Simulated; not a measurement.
# Ag (Fm-3m): notebook, part 2 of 2

Earlier steps stand in the parts before.

## 5. Electron localisation function, BLYP

Contents of input.yaml:

```yaml
crystal:
  lattice:
    - [0.0, 2.04275, 2.04275]
    - [2.04275, 0.0, 2.04275]
    - [2.04275, 2.04275, 0.0]
  atoms:
    - { symbol: Ag, position: [0.0, 0.0, 0.0] }
hamiltonian:
  xc: blyp
  pseudopotentials: { kind: paw }
kpoints:
  mp_grid: { grid: [16, 16, 16] }
scf:
  occupations: { method: gaussian, width: 0.1 }
output:
  forces: true
  stress: true
  eigenvalues: true
  write_density: true
  write_potential: true
  elf: true
  volumetric_format: npy
basis:
  xc_grid: 1
```

Potentials or basis: built-in PAW.

The run is started by

```
$ dft run input.yaml --threads 1 --pin off --max-ram 2560MiB --backend cpu --events-out ev --progress --plain --runs-dir out
```

Output:

```text
Warning: RAYON_NUM_THREADS=1 ignored (pool sized by the plan → 1); use --threads N
Engine: dft, aarch64-unknown-linux-gnu
Pseudopotentials: kind: paw
Pseudopotential: Ag, paw, valence charge 19, recommended cutoff 420 eV (normal), Ag.paw
Functional definition: BLYP
  parameter beta = 0.0042
  parameter a = 0.04918
  parameter b = 0.132
  parameter c = 0.2533
  parameter d = 0.349
  exchange = b88_x(beta = beta)
  correlation = lyp_c(a = a, b = b, c = c, d = d)
Crystal: 1 atoms, lattice volume = 17.048 Å³
Basis set: ecut = 420 eV, 331 PW (Γ)
Bands: 14, of which v1, the nominal top of the filled ones, is band 10 counted from 1 (9 counted from 0)
Symmetry: 48 space group operations
Space group: Fm-3m (ITA 225), of the structure as read, at distance tolerance 2.6e-5 Å
k-points: 145 of 4096
Non-local potential: Ag, projectors of the file, l = 0: 3, l = 1: 2, l = 2: 2, l = 3: 1
PAW form: soft (Blöchl's): semilocal exchange-correlation on the pseudo side does not see the compensation charge
PAW frozen core: Ag, regenerated for the run's functional, and the local potential with it (the file was generated under x = pbe(κ = 0.804, μ = 0.2195149727645171), c = pbe(β = 0.06672455060314922))
PAW one-centre angular grid: Ag, 590 points (default); XC on 64 Gauss nodes
Initial density: superposition of atomic densities (neutral atoms: chi_scale 0, normalization atom), corrected by the library's trained network
Initial wavefunctions: pseudopotential atomic-orbital guess
Functional: x = b88, c = lyp
SCF iter   1: F=—  HF=-7605.678487 eV  |F-HF|=—  |Δ(HF+E_count)|=         —  Δρ=6.74e-3  dr2=6.98e-3  ethr=1.77e-3  ⟨swp⟩=4.6  Hψ=10054  notcnv=0
preconditioner: auto → none  [metal: Δε(μ)=0.019 eV  Ē_g=16.425 eV  σ=0.100 eV  W_gap=0.11  n_scr=8 (ndim 8)  ℏωp=29.8 eV  f_vac=0.000  D(μ)=0.33/eV (n_scr^D=0)  sad-step TF]
SCF iter   2: F=—  HF=-7605.677777 eV  |F-HF|=—  |Δ(HF+E_count)|=   7.10e-4  Δρ=3.47e-3  dr2=1.61e-3  ethr=3.67e-5  ⟨swp⟩=1.0  Hψ=3190  notcnv=0
SCF iter   3: F=—  HF=-7605.677942 eV  |F-HF|=—  |Δ(HF+E_count)|=   1.65e-4  Δρ=9.02e-4  dr2=1.33e-4  ethr=8.46e-6  ⟨swp⟩=1.2  Hψ=2097  notcnv=0
SCF iter   4: F=—  HF=-7605.677967 eV  |F-HF|=—  |Δ(HF+E_count)|=   2.54e-5  Δρ=2.63e-4  dr2=9.10e-6  ethr=7.02e-7  ⟨swp⟩=2.0  Hψ=2777  notcnv=0
SCF iter   5: F=—  HF=-7605.677968 eV  |F-HF|=—  |Δ(HF+E_count)|=   7.07e-7  Δρ=2.60e-5  dr2=8.32e-8  ethr=4.79e-8  ⟨swp⟩=2.4  Hψ=2989  notcnv=0
SCF iter   6: F=-7605.677968 eV  HF=-7605.677968 eV  |F-HF|=2.48e-10  |Δ(HF+E_count)|=   1.56e-8  Δρ=1.19e-6  dr2=1.65e-10  ethr=4.38e-10  ⟨swp⟩=5.9  Hψ=10729  notcnv=0
SCF 1 converged in 6 iterations: F = -7605.677968 eV  dr2 = 1.65e-10
SCF converged after 6 iterations
Free energy (F): -7605.677968 eV
Harris-Foulkes:  -7605.677968 eV  (|F-HF|=2.48e-10)
Internal energy: -7605.676265 eV  (E = F + TS)
E sigma→0 (E₀):  -7605.677116 eV
Entropy (-TS):   -0.001703 eV (-1.703 meV/atom)
Fermi energy:    17.861402 eV
--- Per-component energies (eV) ---
  E_band       = -225.613440
  E_kinetic    = 528.787364
  E_local      = -2194.242814  (includes V_loc(G=0)·N_el)
  E_nonlocal   = 77.784045
  E_hartree    = 1001.359741
  E_xc         = -182.961505
  E_vxc        = -231.970221  (∫ρ·V_xc dr)
  E_paw        = -3919.664158  (= ΣΔE_a)
  E_vpaw       = -408.691148  (= ΣTr[D̂ρ^β])
  E_aug_tail   = 0.000299  (compensation charges beyond the density's cutoff)
  E_ewald      = -2916.822938
  E_core_change = 0.083701  (= ΣΔE_core)
  E_smearing   = -0.001703  (= −TS)
  E_closure    = -0.000000  (closes the sum)
  Σ components = -7605.677968   (vs F -7605.677968, Δ=0.00e0)
--- Forces (eV/Å), atoms counted from 1 ---
  atom   1  Ag    -0.00000000    -0.00000000    -0.00000000
  max |Σ_I F_I| component: 8.22e-32 eV/Å
--- Stress (GPa, compression-positive) ---
       12.166228       0.000000       0.000000
        0.000000      12.166228      -0.000000
        0.000000       0.000000      12.166228
  P = ⅓ Tr σ = 12.1662 GPa (121.662 kbar)
--- Band table (eV; the first three rows and the last of 145) ---
  k-point 0: bands = ["-74.1497", "-37.5353", "-37.5353", "-37.5353", "10.1407", "12.9858", "12.9858", "12.9858", "14.0170", "14.0170", "34.0295", "37.3760", "37.3760", "37.3760"]
  k-point 1: bands = ["-74.1490", "-37.5417", "-37.5363", "-37.5363", "10.2634", "12.9589", "13.0199", "13.0199", "14.0043", "14.0043", "34.0522", "36.4286", "37.4301", "37.4301"]
  k-point 2: bands = ["-74.1472", "-37.5596", "-37.5390", "-37.5390", "10.6124", "12.9042", "13.1045", "13.1045", "13.9838", "13.9838", "33.5226", "35.0938", "37.5528", "37.5528"]
  k-point 144: bands = ["-74.1268", "-37.6454", "-37.6454", "-37.5996", "12.1452", "12.7421", "12.7421", "14.0316", "15.0361", "23.8814", "23.8814", "24.6699", "26.2516", "40.5189"]
```

rho_z.tsv:

```text
# z_ang	rho[e/angstrom^3]
# format = dft-planar-average/11
# lattice	0.000000000	2.042750000	2.042750000
# lattice	2.042750000	0.000000000	2.042750000
# lattice	2.042750000	2.042750000	0.000000000
# sites	1
# site	47	0.000000000	0.000000000	0.000000000
0.000000	2.628894e0
0.144444	2.504950e0
0.288888	2.168254e0
0.433333	1.707431e0
0.577777	1.228001e0
0.722221	8.168020e-1
[... 12 lines left out ...]
2.599996	2.168254e0
2.744441	2.504950e0
```

Wall time 2.3 s (1 thread of Arm Neoverse V1, shared host); peak memory 0.28 GiB.

What came out:

| Quantity | Value |
| --- | --- |
| Free energy | -7605.6780 eV |
| Pressure | 12.2 GPa |
| Band gap on the k mesh | none (metal or under the smearing width) |

Levels at points of the mesh, in eV from the Fermi level:
| k point | band 6 | band 7 | band 8 | band 9 | band 10 | band 11 | band 12 | band 13 | band 14 |
| --- | --- | --- | --- | --- | --- | --- | --- | --- | --- |
| (0.00, 0.00, 0.00) | -4.88 | -4.88 | -4.88 | -3.84 | -3.84 | 16.17 | 19.51 | 19.51 | 19.51 |
| (0.00, 0.00, -0.50) | -4.90 | -4.90 | -3.04 | -3.04 | -0.24 | 3.52 | 15.48 | 17.70 | 17.70 |
| (0.00, -0.50, -0.50) | -6.35 | -3.07 | -2.83 | -2.83 | 1.70 | 6.69 | 10.64 | 10.64 | 17.39 |

Caveat: the PAW data sets come from PBE, with cores solved anew for the run's functional, which leaves a small shift of forces and pressure.

## 6. Overview

| task | level | potentials or basis | spin | cell | k mesh | cutoff (eV) | smearing | other keys | gap on the mesh (eV) | pressure (GPa) | relaxed volume (Å³/atom) |
| --- | --- | --- | --- | --- | --- | --- | --- | --- | --- | --- | --- |
| relaxation of cell and atoms | PBE+D3(BJ)-ATM | built-in PAW earlier set | off | relaxed | 11 × 11 × 11 | 480 | fermi-dirac 0.05 eV | - | - | 0.0 | 17.03 |
| relaxation of cell and atoms | SVWN5 | built-in PAW | non-collinear, ferromagnetic start, SOC | relaxed from: volume scaled by 1.15 | 11 × 11 × 11 | 420 | fermi-dirac 0.01 eV | - | - | 0.0 | 15.94 |
| single point | BPBE | PseudoDojo standard (PBE files) | off | as given | 11 × 11 × 11 | 1116 | methfessel-paxton 0.025 eV | - | none | 3.9 | - |
| electron localisation function | BLYP | built-in PAW | off | as given | 16 × 16 × 16 | 420 | gaussian 0.1 eV | kpoints.mp_grid.grid = 16 × 16 × 16; basis.xc_grid = 1 | none | 12.2 | - |

Caveats: the plane-wave basis is chosen anew once the cell has moved, so the energies of steps on either side of that aren't comparable (some runs); the PAW data sets come from PBE, with cores solved anew for the run's functional, which leaves a small shift of forces and pressure (some runs); the starting moments weren't kept (some runs); the potentials were made for another functional, which shifts forces and pressure (some runs).

Absolute energies hang on the potentials; compare differences alone.
